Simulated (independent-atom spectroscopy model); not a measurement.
Electron backscattering and penetration of AgHgSBr

Material: AgHgSBr, density 6.589 g/cm³ (from a cell in the Crystallography Open Database). Monte Carlo simulation with 6000 electron tracks, free-atom Dirac elastic cross sections and the Joy-Luo stopping power; no straggling, secondaries or channelling.

Beam tilt 45° from the normal.

| beam (keV) | backscatter coefficient | mean exit energy / beam energy | depth holding 99 % of tracks (nm) | median deposition depth (nm) | radius holding 90 % of exits (nm) |
| --- | --- | --- | --- | --- | --- |
| 2 | 0.45 | 0.72 | 46 | 12 | 25 |
| 20 | 0.50 | 0.78 | 1400 | 380 | 770 |
| 25 | 0.52 | 0.79 | 2000 | 530 | 1100 |

Run: 0.86 s of CPU time on 1 thread of Intel(R) Xeon(R) Processor @ 2.60GHz (shared host), peak memory 0.87 GiB.
